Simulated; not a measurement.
## Run times of several calculations on ZrO2

Cell: 12 atoms, space group P2_1/c, a = 5.105 Å, b = 5.208 Å, c = 5.254 Å, α = 90.00°, β = 98.87°, γ = 90.00°.

All runs are DFT with the program on 1 thread of AMD EPYC 9R14 (Zen 4) (x86_64; 16 cores open to the job, memory cap 3.0 GiB, no GPU), a shared host.

(1) Rank the runs by wall time, shortest first.
A. relaxation of the ions, PBE, gradients read without the response of the cores, 420 eV, 5×5×5 k-points, smearing 0.02 eV
B. single point, PBE, gradients read without the response of the cores, 420 eV, 5×5×5 k-points, smearing 0.02 eV
C. single point at relaxed positions, r2SCAN, gradients read without the response of the cores, 500 eV, 5×5×5 k-points, smearing 0.02 eV

Answers

(1) B (12 s, 0.57 GiB), C (24 s, 0.86 GiB), A (37 s, 0.62 GiB).
